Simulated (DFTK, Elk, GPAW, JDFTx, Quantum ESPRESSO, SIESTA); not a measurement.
**One calculation of Si, 7 ways**

```xyz
2
Lattice="0.0000 2.7219 2.7219 2.7219 0.0000 2.7219 2.7219 2.7219 0.0000" Properties=species:S:1:pos:R:3 pbc="T T T"
Si    2.7219    2.7219    2.7219
Si    4.0828    4.0828    4.0828
```

Alike in all runs: task equation of state; functional LDA; k mesh 8 × 8 × 8; occupations fermi-dirac, width 0.05 eV; no spin polarisation; no spin-orbit coupling. LDA stands for any of its common fits.

| program and potentials | plane-wave cutoff (eV) | notes | equilibrium volume (Å³/atom) | bulk modulus (GPa) |
| --- | --- | --- | --- | --- |
| SIESTA, files PseudoDojo sr-lda-0.4.1-standard, DZP (energy shift 0.003 Ry) | - | atomic basis | 19.92 | 93.3 |
| JDFTx, PseudoDojo-SR-LDA-0.4.1-standard with smoothed tails | 435 | - | 19.62 | 96.3 |
| Elk, all-electron APW+lo, large basis | - | - | 19.70 | 96.4 |
| Quantum ESPRESSO, PseudoDojo 0.4.1 SR LDA standard | 435 | - | 19.62 | 96.3 |
| DFTK, PseudoDojo SR LDA 0.4.1 stringent (LDA) | 435 | - | 19.62 | 96.3 |
| Quantum ESPRESSO, GBRV 1.5 LDA | 612 | - | 19.69 | 96.6 |
| GPAW, PAW data sets generated for this functional | 600 | - | 19.75 | 96.7 |

The equilibrium volume spans 19.62 (Quantum ESPRESSO, PseudoDojo 0.4.1 SR LDA standard) to 19.92 Å³/atom (SIESTA, files PseudoDojo sr-lda-0.4.1-standard, DZP (energy shift 0.003 Ry)), with all-electron results at 19.70. The bulk modulus spans 93.3 (SIESTA, files PseudoDojo sr-lda-0.4.1-standard, DZP (energy shift 0.003 Ry)) to 96.7 GPa (GPAW, PAW data sets generated for this functional), with all-electron results at 96.4. Rows in atomic bases carry the error of their basis and grid, which can be large.

The functional is the same throughout but for its coding, so the spread measures potentials, basis and numerics; runs on potential files found faulty are left out.

The three plane-wave runs with PseudoDojo potentials agree at 19.62 Å³/atom and 96.3 GPa, so the choice of program hardly matters here. Their small offset from the all-electron volume of 19.70 Å³/atom therefore probably comes mainly from the potential. Silicon is a favourable case: its sp³ bonds are built from smooth valence states well separated in energy from the core, which makes frozen-core descriptions transferable.

SIESTA, with the same family of potentials, gives the largest volume and the softest lattice, which points to the limited flexibility of its localised orbitals. The familiar link between larger volume and lower stiffness holds for that row but not among the others, where GPAW combines the second-largest volume with the highest bulk modulus.

LDA typically overbinds silicon slightly, so the larger SIESTA volume lies closer to experiment probably through cancellation of errors, not through a better description of the bond. Close agreement between programs establishes numerical reproducibility, not the accuracy of the functional.

Wall time of the runs with 2 atoms in the input, where recorded: LDA equation of state in Quantum ESPRESSO (2 runs), 22 to 50 s each on one thread. They ran on Arm Neoverse V1 or Intel Xeon Platinum 8488C (Sapphire Rapids). Each time covers all that its run computed. The hosts were shared, so the times are rough. The version of Quantum ESPRESSO was 7.5.
